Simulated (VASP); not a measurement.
# InAs (Fm-3m) in VASP: reference runs, part 2 of 2

VASP 6.6.1.

## 4. Equation of state, PBE, 22.39 Å³/atom (volume scaled by 0.94)

INCAR reads:

```
SYSTEM = InAs
PREC = Accurate
ENCUT = 520
EDIFF = 1E-7
ISMEAR = -1
SIGMA = 0.05
LREAL = .False.
LASPH = .True.
NELM = 60
ALGO = Normal
ISIF = 2
LWAVE = .False.
LCHARG = .False.
GGA = PE
NBANDS = 16
```

KPOINTS reads:

```
regular mesh
0
Gamma
  8 8 8
  0 0 0
```

POSCAR reads:

```
InAs
1.0
    0.0000000000      2.8185670290      2.8185670290
    2.8185670290      0.0000000000      2.8185670290
    2.8185670290      2.8185670290      0.0000000000
In As
1 1
Direct
    0.5000000000      0.5000000000      0.5000000000
    0.0000000000      0.0000000000      0.0000000000
```

Run with:

```bash
cat potpaw_PBE.64/In_d/POTCAR potpaw_PBE.64/As/POTCAR > POTCAR
mpirun -np 1 vasp_std > vasp.out
```

Wall time 40 s (1 thread of Intel Xeon Platinum 8175M at 2.50GHz (Skylake/Cascade Lake), shared host); peak memory 0.17 GiB.

It converged, with:

* Free energy: -7.2820 eV
* Pressure: 4.4 GPa
* Band gap on the k mesh: none (metal or under the smearing width)

## 5. Equation of state, PBE, 22.87 Å³/atom (volume scaled by 0.96)

INCAR reads:

```
  PREC = Accurate
  ENCUT = 520
  EDIFF = 1E-7
  ISMEAR = -1
  SIGMA = 0.05
  LREAL = False
  LASPH = True
  NELM = 100
  ALGO = Normal
  ISIF = 2
  LWAVE = False
  LCHARG = False
  GGA = PE
  NBANDS = 16
```

KPOINTS reads:

```
regular mesh
0
Gamma
  8 8 8
```

POSCAR reads:

```
InAs
1.0
    0.0000000000      2.8384167465      2.8384167465
    2.8384167465      0.0000000000      2.8384167465
    2.8384167465      2.8384167465      0.0000000000
In As
1 1
Direct
    0.5000000000      0.5000000000      0.5000000000
    0.0000000000      0.0000000000      0.0000000000
```

Run with:

```bash
cat potpaw_PBE.64/In_d/POTCAR potpaw_PBE.64/As/POTCAR > POTCAR
mpirun -np 1 vasp_std > vasp.out
```

Run time: 39 s. Hardware: 1 thread of Intel Xeon Platinum 8175M at 2.50GHz (Skylake/Cascade Lake), shared host; peak memory 0.17 GiB.

Results (log left out):

* Free energy: -7.3034 eV
* Pressure: 2.8 GPa
* Band gap on the k mesh: none (metal or under the smearing width)

## 6. Equation of state, PBE, 23.34 Å³/atom (volume scaled by 0.98)

INCAR reads:

```
SYSTEM = InAs
PREC = Accurate
ENCUT = 520
EDIFF = 1E-7
ISMEAR = -1
SIGMA = 0.05
LREAL = .FALSE.
LASPH = .TRUE.
NELM = 100
ALGO = Normal
ISIF = 2
LWAVE = .FALSE.
LCHARG = .FALSE.
GGA = PE
NBANDS = 16
```

KPOINTS reads:

```
regular mesh
0
G
  8 8 8
  0 0 0
```

POSCAR reads:

```
InAs
1.0
    0.0000000000      2.8579926530      2.8579926530
    2.8579926530      0.0000000000      2.8579926530
    2.8579926530      2.8579926530      0.0000000000
In As
1 1
Direct
    0.5000000000      0.5000000000      0.5000000000
    0.0000000000      0.0000000000      0.0000000000
```

Potentials or basis: VASP PAW PBE potentials, release 64 (In_d, As).

Run with:

```bash
cat potpaw_PBE.64/In_d/POTCAR potpaw_PBE.64/As/POTCAR > POTCAR
mpirun -np 1 vasp_std > vasp.out
```

It took 48 s on 1 thread of Intel Xeon Platinum 8175M at 2.50GHz (Skylake/Cascade Lake), shared host; peak memory 0.17 GiB.

It converged, with:

```yaml
Free_energy: -7.3156 eV
Pressure: 1.3 GPa
Band_gap_on_the_k_mesh: none (metal or under the smearing width)
```

## 7. Equation of state, PBE, 24.30 Å³/atom (volume scaled by 1.02)

INCAR reads:

```
  PREC = Accurate
  ENCUT = 520
  EDIFF = 1E-7
  ISMEAR = -1
  SIGMA = 0.05
  LREAL = F
  LASPH = T
  NELM = 80
  ALGO = Normal
  ISIF = 2
  LWAVE = F
  LCHARG = F
  GGA = PE
  NBANDS = 16
```

KPOINTS reads:

```
Automatic mesh
0
Gamma
  8 8 8
```

POSCAR reads:

```
InAs
1.0
    0.0000000000      2.8963595487      2.8963595487
    2.8963595487      0.0000000000      2.8963595487
    2.8963595487      2.8963595487      0.0000000000
In As
1 1
Direct
    0.5000000000      0.5000000000      0.5000000000
    0.0000000000      0.0000000000      0.0000000000
```

Run with:

```bash
cat potpaw_PBE.64/In_d/POTCAR potpaw_PBE.64/As/POTCAR > POTCAR
mpirun -np 1 vasp_std > vasp.out
```

Run time: 43 s. Hardware: 1 thread of Intel Xeon Platinum 8175M at 2.50GHz (Skylake/Cascade Lake), shared host; peak memory 0.17 GiB.

Results (log left out):

- Free energy: -7.3163 eV
- Pressure: -1.2 GPa
- Band gap on the k mesh: none (metal or under the smearing width)

## 8. Equation of state, PBE, 24.77 Å³/atom (volume scaled by 1.04)

INCAR reads:

```
PREC = Accurate
ENCUT = 520
EDIFF = 1E-7
ISMEAR = -1
SIGMA = 0.05
LREAL = F
LASPH = T
NELM = 100
ALGO = Normal
ISIF = 2
LWAVE = F
LCHARG = F
GGA = PE
NBANDS = 16
```

KPOINTS reads:

```
regular mesh
0
Gamma
  8 8 8
```

POSCAR reads:

```
InAs
1.0
    0.0000000000      2.9151676052      2.9151676052
    2.9151676052      0.0000000000      2.9151676052
    2.9151676052      2.9151676052      0.0000000000
In As
1 1
Direct
    0.5000000000      0.5000000000      0.5000000000
    0.0000000000      0.0000000000      0.0000000000
```

Run with:

```bash
cat potpaw_PBE.64/In_d/POTCAR potpaw_PBE.64/As/POTCAR > POTCAR
mpirun -np 1 vasp_std > vasp.out
```

Wall time 34 s (1 thread of Intel Xeon Platinum 8175M at 2.50GHz (Skylake/Cascade Lake), shared host); peak memory 0.18 GiB.

It converged, with:

```yaml
Free_energy: -7.3065 eV
Pressure: -2.2 GPa
Band_gap_on_the_k_mesh: none (metal or under the smearing width)
```

## 9. Equation of state, PBE, 25.25 Å³/atom (volume scaled by 1.06)

INCAR reads:

```
ALGO = Normal
EDIFF = 1E-7
ENCUT = 520
GGA = PE
ISIF = 2
ISMEAR = -1
LASPH = T
LCHARG = F
LREAL = F
LWAVE = F
NBANDS = 16
NELM = 80
PREC = Accurate
SIGMA = 0.05
```

KPOINTS reads:

```
k-points
0
Gamma
  8 8 8
```

POSCAR reads:

```
InAs
1.0
    0.0000000000      2.9337360524      2.9337360524
    2.9337360524      0.0000000000      2.9337360524
    2.9337360524      2.9337360524      0.0000000000
In As
1 1
Direct
    0.5000000000      0.5000000000      0.5000000000
    0.0000000000      0.0000000000      0.0000000000
```

Potentials or basis: VASP PAW PBE potentials, release 64 (In_d, As).

Run with:

```bash
cat potpaw_PBE.64/In_d/POTCAR potpaw_PBE.64/As/POTCAR > POTCAR
mpirun -np 1 vasp_std > vasp.out
```

Wall time 28 s (1 thread of Intel Xeon Platinum 8175M at 2.50GHz (Skylake/Cascade Lake), shared host); peak memory 0.18 GiB.

It converged, with:

| Item | Value |
| --- | --- |
| Free energy | -7.2910 eV |
| Pressure | -3.1 GPa |
| Band gap on the k mesh | none (metal or under the smearing width) |

## 10. Equation of state, PBE

No new run: the results of the series are fitted here.

What came out:

- Equilibrium volume: 23.83 Å³/atom
- Bulk modulus: 61 GPa
- Pressure derivative of the bulk modulus: 4.9

Energy against volume, from the lowest point:
```tsv
volume (Å³/atom)	energy (meV/atom)
22.392	18.77
22.868	8.08
23.344	1.99
23.821	0.00
24.297	1.64
24.774	6.53
25.250	14.27
```

## 11. Overview

```csv
task,cell,gap on the mesh (eV),pressure (GPa)
single point,as given,none,0.0
single point,"atoms moved at random, drawn with an rms of 0.05 Å",none,0.0
equation of state,as given,-,-
```

Alike in all rows: level PBE; potentials or basis VASP PAW PBE potentials, release 64 (In_d, As); no spin polarisation; k mesh 8 × 8 × 8; cutoff (eV) 520; smearing fermi-dirac 0.05 eV.

Absolute energies hang on the potentials; compare differences alone.
